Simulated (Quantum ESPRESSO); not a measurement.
CrB2:

```
CELL_PARAMETERS angstrom
2.97000 0.00000 0.00000
-1.48500 2.57210 0.00000
0.00000 0.00000 3.07000
ATOMIC_POSITIONS crystal
Cr 0.00000 0.00000 0.00000
B 0.66667 0.33333 0.50000
B 0.33333 0.66667 0.50000
```

Base run:

* Program: Quantum ESPRESSO 7.5
* Functional: PBEsol
* Potentials or basis: GBRV 1.5 PBEsol
* Cutoff: 612 eV
* Density cutoff: 4898 eV
* k mesh: 10 × 10 × 9
* Occupations: fermi-dirac, width 0.05 eV
* Spin: collinear spin, ferromagnetic start
* Starting moments: [3.0, 0.0, 0.0] μB

Its results: band gap on the k mesh none (metal or under the smearing width); pressure -10.7 GPa; net moment 1.23 μB per cell; site moments Cr +1.16; B -0.01 μB.

Task: The run is repeated on the same cell with these changes: functional from PBEsol to LDA; potentials or basis from GBRV 1.5 PBEsol to GBRV 1.5 LDA. What comes out?

Result: Band gap on the k mesh none (metal or under the smearing width); pressure -18.8 GPa; net moment 0.86 μB per cell; site moments Cr +0.80; B -0.00 μB.

Caveats: a cell with one magnetic atom can't hold antiferromagnetic order, which such compounds often take; so large a pressure means that the cell lies far from this level's equilibrium, or that cutoff or potentials fall short (some runs).

Wall-clock times with 3 atoms in the input: PBEsol single point, 24 s; LDA band structure, 36 s. They ran on 2 MPI ranks of Arm Neoverse V2. This isn't a like-for-like benchmark. The hosts were shared with other jobs.
